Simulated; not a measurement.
Write the native input for the program that does the following.

```yaml
Task: relaxation of cell and atoms
Functional: PBE
Potentials_or_basis: all-electron LAPW, scalar-relativistic
Basis_error_allowed: 0.001 eV/atom
k_mesh: 8 × 8 × 8
Occupations: fermi-dirac, width 0.05 eV
Spin: no spin polarisation
```

Crystal: HfOs.

```xyz
2
Lattice="3.2390 0.0000 0.0000 0.0000 3.2390 0.0000 0.0000 0.0000 3.2390" Properties=species:S:1:pos:R:3 pbc="T T T"
Os    1.6195    1.6195    1.6195
Hf    0.0000    0.0000    0.0000
```

The input as run:

input.yaml

```yaml
crystal:
  lattice:
    - [3.239, 0.0, 0.0]
    - [0.0, 3.239, 0.0]
    - [0.0, 0.0, 3.239]
  atoms:
    - { symbol: Os, position: [0.5, 0.5, 0.5] }
    - { symbol: Hf, position: [0.0, 0.0, 0.0] }
kpoints:
  mp_grid: { grid: [8, 8, 8] }
scf:
  occupations: { method: fermi_dirac, width: 0.05 }
hamiltonian:
  xc: pbe
  pseudopotentials: { kind: all_electron, lapw: { basis_error: 0.001 } }
output:
  forces: true
  stress: true
relax:
  f_tol: 0.005
  max_steps: 60
  cell: {}
```

Potentials or basis: all-electron LAPW, scalar-relativistic.

Command:

```console
$ dft run input.yaml --threads 1 --pin off --max-ram 3072MiB --backend cpu --events-out ev --progress --plain --runs-dir out
```

Results of the run:

The relaxed volume is 17.33 Å³/atom. The relaxed cell is a = 3.260 Å, b = 3.260 Å, c = 3.260 Å, α = 90.00°, β = 90.00°, γ = 90.00° and the space group after relaxing (to 0.05 Å) is Pm-3m (No. 221). The energy gained by relaxing is 4.6 meV/atom, the ionic steps are 4 and the pressure after relaxing is 0.0 GPa.

Wall time 120 s on 1 thread of Arm Neoverse N1 (shared host), peak memory 0.38 GiB.
